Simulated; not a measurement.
TiRh$_{3}$: do energies and stresses tell the same story?

Method: DFT PBE, scalar-relativistic, plane waves, PAW.

Plane waves to 420 eV, a k mesh through Γ of 12×12×12 on the computed 4-atom cell and Gaussian smearing (0.10 eV); no spin polarisation.

Relaxed cell: Pm-3m, a = 3.848 Å, b = 3.848 Å, c = 3.848 Å, α = 90.00°, β = 90.00°, γ = 90.00°, 4 atoms in the primitive cell. Whether it is the stable form of this composition wasn't checked.

Energies at zero smearing and pressures from the stress tensor, at volumes with shape and atoms relaxed:
```json
{"V (Å³/atom)": "12.539", "E − E(first) (meV/atom)": "0.00", "P (GPa)": "39.97"}
{"V (Å³/atom)": "12.967", "E − E(first) (meV/atom)": "-89.05", "P (GPa)": "27.24"}
{"V (Å³/atom)": "13.394", "E − E(first) (meV/atom)": "-146.91", "P (GPa)": "16.54"}
{"V (Å³/atom)": "13.821", "E − E(first) (meV/atom)": "-178.58", "P (GPa)": "7.55"}
{"V (Å³/atom)": "14.249", "E − E(first) (meV/atom)": "-188.23", "P (GPa)": "0.00"}
{"V (Å³/atom)": "14.676", "E − E(first) (meV/atom)": "-179.38", "P (GPa)": "-6.34"}
{"V (Å³/atom)": "15.104", "E − E(first) (meV/atom)": "-155.04", "P (GPa)": "-11.66"}
{"V (Å³/atom)": "15.674", "E − E(first) (meV/atom)": "-102.76", "P (GPa)": "-17.41"}
```

Check P = −dE/dV between neighbouring volumes, and get the bulk modulus from the pressures alone.

With 1 eV/Å³ = 160.2 GPa:
```csv
middle V (Å³/atom),−ΔE/ΔV (GPa),mean P (GPa)
12.753,33.375,33.602
13.180,21.687,21.887
13.608,11.869,12.043
14.035,3.617,3.772
14.463,-3.314,-3.174
14.890,-9.123,-9.000
15.389,-14.696,-14.533
```

The two differ by 0.23 GPa at most. The mean of two end pressures misses the average over a step by about ΔV² P″/12, up to 0.18 GPa here; with that taken off 0.05 GPa remains. The stress is the derivative of the free energy, not of the energy at zero smearing, and with free energies 0.00 GPa remains. Around V = 14.249 Å³/atom, the two neighbours give B = −V ΔP/ΔV = 14.249 × 13.89 / 0.855 = 231.5 GPa, against B0 = 230.3 GPa from the Birch–Murnaghan fit of the energies.

Spin polarisation was left out, and a magnetic state may lie lower.

Wall time of the runs with 4 atoms in the input, where recorded: PBE single point (8 runs), 3.7 to 34 s each; PBE cell relaxation, 27 s. They ran on one thread of Intel Xeon Platinum 8559C (Emerald Rapids). Launch command: `dft run input.yaml --threads 1 --pin off --max-ram 2560MiB --backend cpu --events-out ev --progress --plain --runs-dir out`. This isn't a like-for-like benchmark. The hosts were shared, so the times are rough. The program was a development build.
